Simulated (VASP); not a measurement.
Runs of VASP 6.6.1 on NiO2. Symmetry: C2/m, No. 12, monoclinic system. Conventional cell: a = 4.875 Å, b = 2.814 Å, c = 4.802 Å, α = 90.00°, β = 109.55°, γ = 90.00°. Ni (site symmetry 2/m) has 6 O at 1.92 to 1.95 Å as nearest neighbours. O (site symmetry m) is surrounded by 3 Ni at 1.92 to 1.95 Å. 

| spin | U | fixed moment (μB) | further INCAR settings | gap on the mesh (eV) | pressure (GPa) | moment (μB) | largest force (eV/Å) |
| --- | --- | --- | --- | --- | --- | --- | --- |
| non-collinear, random start, SOC | Ni d U = 8 eV | - | ALGO = Fast; EDIFF = 1e-07 | - | -18.3 | 0.00 | 2.14 |
| collinear, random start | Ni d U = 8 eV | - | ALGO = Normal; EDIFF = 1e-06 | 0.94 | -18.3 | 0.00 | 2.15 |
| collinear, zero start | Ni d U = 8 eV | - | ALGO = Fast; EDIFF = 1e-07 | 0.95 | -18.3 | 0.00 | 2.15 |
| collinear, ferromagnetic start | Ni d U = 6 eV | 2 | ALGO = Fast; EDIFF = 1e-07 | - | (b) | 2.00 | 1.45 |
| collinear, ferromagnetic start | Ni d U = 8 eV | 0 | ALGO = Fast; EDIFF = 1e-06; NBANDS = 22 | - | -18.3 | 0.00 | 2.15 |
| collinear, random start | Ni d U = 6 eV | - | ALGO = Fast; EDIFF = 1e-06; NBANDS = 22 | (a) | -13.5 | 0.00 | (c) |
| collinear, ferromagnetic start | Ni d U = 8 eV | - | ALGO = Normal; EDIFF = 1e-07 | none | -4.6 | 0.00 | 1.27 |

Alike in all rows: task single point; level PBE+U; potentials or basis VASP PAW PBE potentials, release 64 (Ni, O); cell as given; k mesh 8 × 8 × 4; cutoff (eV) 520; smearing gaussian 0.05 eV.

Q: Estimate the missing entries.

A: (a) 0.21; (b) -2.5; (c) 1.87.

Caveats: forces of over 1 eV/Å show positions far from the minimum, so gaps and moduli don't describe the material at rest; the total moment is fixed, so each spin has its own Fermi level (some runs); a cell with one magnetic atom can't hold antiferromagnetic order, which such compounds often take (some runs).

A k mesh can miss the band edges.

A gap of «none» marks a metal or a gap under the smearing width.

Wall times with 3 atoms in the input: PBE+U single point (6 runs), 60 s to 2 min each; PBE+U single point with spin-orbit coupling, 7.7 min. They ran on one MPI rank of Intel Xeon Platinum 8488C (Sapphire Rapids). Launch command of the longest: `mpirun -np 1 vasp_ncl > vasp.out`. The times give a sense of scale, and aren't a controlled comparison. The hosts were shared, so the times are rough.
